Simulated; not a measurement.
# CuCl2 (P4/mmm): convergence with ecutrho ratio

Aim: find how far ecutrho ratio must go before the results for CuCl2 settle, at HSE06. This setting moves, with any that are tied to it; all else stays.

Everything below comes from runs of the program. Logs are shortened: lines on timing, memory, paths and dates and some standing lists are left out, and cuts for length are marked.

**1. The crystal as given**

Symmetry: P4/mmm, No. 123, tetragonal system. The conventional cell has a = 4.521 Å, b = 4.521 Å, c = 4.318 Å, α = 90.00°, β = 90.00°, γ = 90.00°. Around Cu (site symmetry 4/mmm) lie 4 Cl at 2.26 Å. Cl (site symmetry mmm) is surrounded by 2 Cu at 2.26 Å.

Measurements of this composition are mostly on another form, of space group No. 12.

**2. With ecutrho ratio 4**

The input, input.yaml:

```yaml
crystal:
  lattice:
    - [4.520648, 0.0, 0.0]
    - [0.0, 4.520648, 0.0]
    - [0.0, 0.0, 4.317712]
  atoms:
    - { symbol: Cu, position: [0.0, 0.0, 0.0] }
    - { symbol: Cl, position: [0.0, 0.5, 0.0] }
    - { symbol: Cl, position: [0.5, 0.0, 0.0] }
hamiltonian:
  xc: hse06
  pseudopotentials: { kind: paw }
kpoints:
  mp_grid: { grid: [3, 3, 3] }
scf:
  occupations: { method: gaussian, width: 0.1 }
output:
  forces: true
  stress: true
  eigenvalues: true
basis:
  ecutrho_ratio: 4
```

Potentials or basis: built-in PAW.

Launch:

```
dft run input.yaml --threads 2 --pin off --max-ram 5632MiB --backend cpu --events-out ev --progress --plain --runs-dir out
```

It took 8.6 s on 2 threads of Intel Xeon Platinum 8488C (Sapphire Rapids), shared host; peak memory 0.82 GiB.

What came out:

```
Free energy            : -8785.4396 eV
Pressure               : -0.7 GPa
Band gap on the k mesh : none (metal or under the smearing width)
```

**3. With ecutrho ratio 5**

input.yaml, as its differences from that of step 2:

```diff
@@ -21,2 +21,2 @@
 basis:
-  ecutrho_ratio: 4
+  ecutrho_ratio: 5
```

Potentials or basis: built-in PAW.

Launch:

```
dft run input.yaml --threads 2 --pin off --max-ram 5632MiB --backend cpu --events-out ev --progress --plain --runs-dir out
```

Wall time 9 s (2 threads of Intel Xeon Platinum 8488C (Sapphire Rapids), shared host); peak memory 0.82 GiB.

Results:

- Free energy: -8785.4396 eV
- Pressure: -0.7 GPa
- Band gap on the k mesh: none (metal or under the smearing width)

**4. With ecutrho ratio 6**

input.yaml, as its differences from that of step 3:

```diff
@@ -21,2 +21,2 @@
 basis:
-  ecutrho_ratio: 5
+  ecutrho_ratio: 6
```

Launch:

```
dft run input.yaml --threads 2 --pin off --max-ram 5632MiB --backend cpu --events-out ev --progress --plain --runs-dir out
```

Wall time 9.1 s (2 threads of Intel Xeon Platinum 8488C (Sapphire Rapids), shared host); peak memory 0.83 GiB.

Results:

```yaml
Free_energy: -8785.4396 eV
Pressure: -0.7 GPa
Band_gap_on_the_k_mesh: none (metal or under the smearing width)
```

**5. With ecutrho ratio 8**

input.yaml, as its differences from that of step 4:

```diff
@@ -21,2 +21,2 @@
 basis:
-  ecutrho_ratio: 6
+  ecutrho_ratio: 8
```

Launch:

```
dft run input.yaml --threads 2 --pin off --max-ram 5632MiB --backend cpu --events-out ev --progress --plain --runs-dir out
```

Run time: 9.5 s. Hardware: 2 threads of Intel Xeon Platinum 8488C (Sapphire Rapids), shared host; peak memory 0.84 GiB.

The run converged. Its results:

```yaml
Free_energy: -8785.4396 eV
Pressure: -0.7 GPa
Band_gap_on_the_k_mesh: none (metal or under the smearing width)
```

**6. With ecutrho ratio 10**

input.yaml, as its differences from that of step 5:

```diff
@@ -21,2 +21,2 @@
 basis:
-  ecutrho_ratio: 8
+  ecutrho_ratio: 10
```

Potentials or basis: built-in PAW.

Launch:

```
dft run input.yaml --threads 2 --pin off --max-ram 5632MiB --backend cpu --events-out ev --progress --plain --runs-dir out
```

Run time: 9.9 s. Hardware: 2 threads of Intel Xeon Platinum 8488C (Sapphire Rapids), shared host; peak memory 0.86 GiB.

Results (log left out):

| Item | Value |
| --- | --- |
| Free energy | -8785.4396 eV |
| Pressure | -0.7 GPa |
| Band gap on the k mesh | none (metal or under the smearing width) |

**7. With ecutrho ratio 12**

input.yaml, as its differences from that of step 6:

```diff
@@ -21,2 +21,2 @@
 basis:
-  ecutrho_ratio: 10
+  ecutrho_ratio: 12
```

Potentials or basis: built-in PAW.

Launch:

```
dft run input.yaml --threads 2 --pin off --max-ram 5632MiB --backend cpu --events-out ev --progress --plain --runs-dir out
```

The log of the run:

```text
Warning: output.stress: scf.convergence.dr2_threshold = 1e-7 eV (the SCF's general default) is looser than the 3e-10 eV advised for a printed stress (1e-10 eV for each atom of the cell: 3). What an SCF threshold leaves in a stress goes as its square root, and in the free energy as the threshold itself, and one threshold admits the most on a small cell: of the crystals measured, under no hybrid functional and no lock of the moments, on runs that ended without the residual-converged pass, on stresses that held no estimate of that error, the worst erred by over 100 MPa in a component at 1e-7 eV an atom and by under 5 at 1e-10. Set scf.convergence.dr2_threshold to 3e-10 eV or tighter. The threshold is an SCF's pass mark: one that does not reach it within its budget of iterations ends unconverged, or closes short of it on a stop that the run arms, and scf.convergence.dr2_threshold's page says what that costs each kind of run
Warning: output.stress: scf.exx.energy_threshold = 1e-6 eV is looser than the 3e-8 eV advised for a stress under a hybrid functional (1e-8 eV for each atom of the cell: 3). Every SCF of the exchange loop can meet its threshold on dr2 while the loop round them stops early: no threshold on dr2 bounds what that leaves in the stress. Set scf.exx.energy_threshold to 3e-8 eV or tighter. The threshold is the loop's pass mark: a loop that does not reach it within its budget of cycles ends unconverged, and scf.exx.energy_threshold's page has the law
Warning: RAYON_NUM_THREADS=2 ignored (pool sized by the plan → 2); use --threads N
Engine: dft, x86_64-unknown-linux-gnu
Pseudopotentials: kind: paw
Pseudopotential: Cu, paw, valence charge 19, recommended cutoff 420 eV (normal), Cu.paw
Pseudopotential: Cl, paw, valence charge 7, recommended cutoff 420 eV (normal), Cl.paw
Functional definition: HSE06
  parameter a = 0.25
  parameter omega = 0.11/bohr
  exchange = pbe_x - a*pbe_x_sr(omega) + a*exact_x_sr(omega)
  correlation = pbe_c
Crystal: 3 atoms, lattice volume = 88.238 Å³
Basis set: ecut = 420 eV, 1727 PW (Γ), exchange–correlation on 108×108×100 points (8 copies of the dense FFT grid, shifted against one another)
Bands: 21, of which v1, the nominal top of the filled ones, is band 17 counted from 1 (16 counted from 0)
Symmetry: 16 space group operations
Space group: P4/mmm (ITA 123), of the structure as read, at distance tolerance 4.5e-5 Å
k-points: 6 of 27
Non-local potential: Cu, projectors of the file, l = 0: 3, l = 1: 2, l = 2: 3, l = 3: 1
Non-local potential: Cl, projectors of the file, l = 0: 2, l = 1: 2, l = 2: 2
PAW form: soft (Blöchl's): semilocal exchange-correlation on the pseudo side does not see the compensation charge
[... 59 lines left out ...]
Fermi energy:    -0.059881 eV
--- Per-component energies (eV) ---
  E_band       = -782.199556
  E_kinetic    = 618.404742
  E_local      = -7542.984333  (includes V_loc(G=0)·N_el)
  E_nonlocal   = 460.196443
  E_hartree    = 3296.720435
  E_xc         = -240.931796
  E_vxc        = -282.563286  (∫ρ·V_xc dr)
  E_exx        = -138.923540  (= α·E_x^exact, valence–valence)
  E_paw        = -2912.430006  (= ΣΔE_a)
  E_vpaw       = -350.847339  (= ΣTr[D̂ρ^β])
  E_aug_tail   = 0.000012  (compensation charges beyond the density's cutoff)
  E_ewald      = -2325.031195
  E_core_change = -0.447566  (= ΣΔE_core)
  E_smearing   = -0.012757  (= −TS)
  E_closure    = 0.000000  (closes the sum)
  Σ components = -8785.439560   (vs F -8785.439560, Δ=0.00e0)
--- Forces (eV/Å), atoms counted from 1 ---
  atom   1  Cu    -0.00000000    -0.00000000     0.00000000
  atom   2  Cl     0.00000000     0.00000000     0.00000000
  atom   3  Cl    -0.00000000    -0.00000000     0.00000000
  max |Σ_I F_I| component: 4.93e-32 eV/Å
--- Stress (GPa, compression-positive) ---
       -1.233785       0.000000       0.000000
        0.000000      -1.233785       0.000000
        0.000000       0.000000       0.340222
  P = ⅓ Tr σ = -0.7091 GPa (-7.091 kbar)
--- Band table (eV; the first three rows and the last of 6) ---
  k-point 0: bands = ["-117.0308", "-73.0106", "-73.0106", "-72.4975", "-15.8034", "-14.5947", "-3.7937", "-3.7937", "-3.1028", "-2.6190", "-2.6190", "-2.3939", "-2.0595", "-1.6650", "-0.8353", "-0.5414", "-0.5414", "4.3671", "7.7129", "10.9647", "11.9057"]
  k-point 1: bands = ["-117.0308", "-73.0106", "-73.0106", "-72.4975", "-15.7707", "-14.5746", "-3.7476", "-3.7476", "-3.1011", "-2.6362", "-2.6362", "-2.6232", "-2.2813", "-1.6624", "-1.0967", "-0.5174", "-0.5174", "5.0333", "8.3902", "10.2712", "11.2465"]
  k-point 2: bands = ["-117.0308", "-73.0112", "-73.0104", "-72.4975", "-15.4756", "-14.8426", "-4.9508", "-3.6467", "-3.1790", "-3.0670", "-2.6165", "-2.3240", "-1.5819", "-1.5707", "-0.7007", "-0.6794", "-0.3761", "6.5339", "8.7288", "10.4321", "10.6571"]
  k-point 5: bands = ["-117.0308", "-73.0112", "-73.0111", "-72.4975", "-15.2126", "-14.8954", "-5.5192", "-4.4231", "-4.0505", "-3.2111", "-3.1291", "-2.0140", "-1.4823", "-1.2103", "-0.8753", "-0.1329", "1.8345", "6.6401", "8.7242", "9.5870", "11.7018"]
```

It took 10 s on 2 threads of Intel Xeon Platinum 8488C (Sapphire Rapids), shared host; peak memory 0.89 GiB.

Results:

```yaml
Free_energy: -8785.4396 eV
Pressure: -0.7 GPa
Band_gap_on_the_k_mesh: none (metal or under the smearing width)
```

**8. Summary**

| ecutrho ratio | energy less the tightest run, at zero smearing (meV/atom) | SCF cycles | CPU time (s) | peak memory (GiB) |
| --- | --- | --- | --- | --- |
| 4 | 0.00 | 24 | 16 | 0.82 |
| 5 | 0.00 | 23 | 17 | 0.82 |
| 6 | 0.00 | 23 | 17 | 0.83 |
| 8 | 0.00 | 23 | 18 | 0.84 |
| 10 | 0.00 | 23 | 18 | 0.86 |
| 12 | 0.00 | 23 | 19 | 0.89 |

Against the tightest run, the energy stays within 1 meV/atom from 4 on. The tightest run that finished is the yardstick and may itself not be fully converged.

Caveats: all runs use coarse meshes; this functional lacks dispersion, which binds the layers, so the pressure and a relaxed spacing across them are unreliable; an odd number of electrons without spin polarisation forces a metal; a magnetic or distorted state may lie lower; the run has no spin polarisation; the PAW data sets come from PBE, with cores solved anew for the run's functional, which leaves a small shift of forces and pressure; the thresholds are loose for stress.
